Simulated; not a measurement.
TiAu

Method: r²SCAN, scalar-relativistic; no spin polarisation; PAW, 500 eV, Γ-centred 8×12×8 mesh, 0.05 eV Gaussian smearing; PAW files: the program's generated set soft_2.

```yaml
crystal:
  lattice:
    - [4.69093, 0.00000, 0.00000]
    - [0.00000, 2.87454, 0.00000]
    - [0.00000, 0.00000, 4.93460]
  atoms:
    - { symbol: Au, position: [0.25000, 0.50000, 0.31554] }
    - { symbol: Au, position: [0.75000, 0.50000, 0.68446] }
    - { symbol: Ti, position: [0.25000, 0.00000, 0.80793] }
    - { symbol: Ti, position: [0.75000, 0.00000, 0.19207] }
```

The chain of runs began from a structure of the Materials Project database, expanded in volume; all values here are this work's own. Such entries can be computed or ordered models and not known phases.

The cell is relaxed to zero pressure at this level.

Path: Γ–X–S–Y–Γ–Z–U–R–T–Z | X–U | Y–T | S–R, with Γ = (0.000, 0.000, 0.000), X = (0.500, 0.000, 0.000), S = (0.500, 0.500, 0.000), Y = (0.000, 0.500, 0.000), Z = (0.000, 0.000, 0.500), U = (0.500, 0.000, 0.500), R = (0.500, 0.500, 0.500), T = (0.000, 0.500, 0.500) in reciprocal vectors of the calculation's cell.

Question: Is it a metal or an insulator, and if it has a gap, where are the band edges on this path?

Answer: A metal: bands cross the Fermi level.

Bands as a text map, energy in eV from the Fermi level (dashes), each leg drawn with the same width:
```
  2.86 |     **   ** * **   *        *      *** *   *    *     ***   ***  *
  2.57 |******      *    *  ********** *  **   *  **   *****      ***   *  
  2.29 |***** *  ***   *******************   ******** * *  ****************
  2.00 |  ********  ***   **   *****  **  ********  **  ***       **     **
  1.71 |**     **     ****  ***   ******   *   **    ****  *** ***         
  1.43 |  *           *   **    *     *****    *      *       *            
  1.14 |             *    *               **          *           *        
  0.86 |   *        *  ****      *         *****       *       **       ***
  0.57 |        ****      **      ********  *   *    ** *  ****  **  ***   
  0.29 |******** *  **   *  ***      ***  *    *******   **        **      
  0.00 |----***-------*******--******--------**--*--*-****-----****------**
 -0.29 |*****         *     ******          *  **** ***   *             ** 
 -0.57 | ***   ** *  *         ********  *     **  *   **  **      **  **  
 -0.86 |* * ***  * ******   ********* ***        ***    ***  **********    
 -1.14 | *  *     ***   *  *                 *******   *       ************
 -1.43 |****       *****  ***********      *            *  *     **  **    
 -1.71 |            ******           *           *             **          
 -2.00 |          *     **            *     *     **        *  *   **      
 -2.29 |             *                    *         *                      
 -2.57 |                  *           **                          *        
 -2.86 |              *    *             *          *        *             
 -3.14 |               **   *           *  *                  ****         
 -3.43 |**             **    **        *                       ***         
 -3.71 |  *      *       *     *          * ***                          **
 -4.00 |*******       **     ***     *****     **    *   ******   *     *  
 -4.29 |*****  *     *  **************** *      *****  **      **  **  *   
 -4.57 |******  *   **  *  * ************  *     ***************** ** *    
 -4.86 |******** ****  * *********** ***  *      *   *******      *  *     
        Γ    X     S    Y    Γ     Z    U    R     T    ZX    UY    TS    R
```

Cost: 59 s on 4 threads of Arm Neoverse V2, with other jobs on the host, peak memory 1.5 GiB.

Spin–orbit coupling, which matters for such heavy elements, is left out.
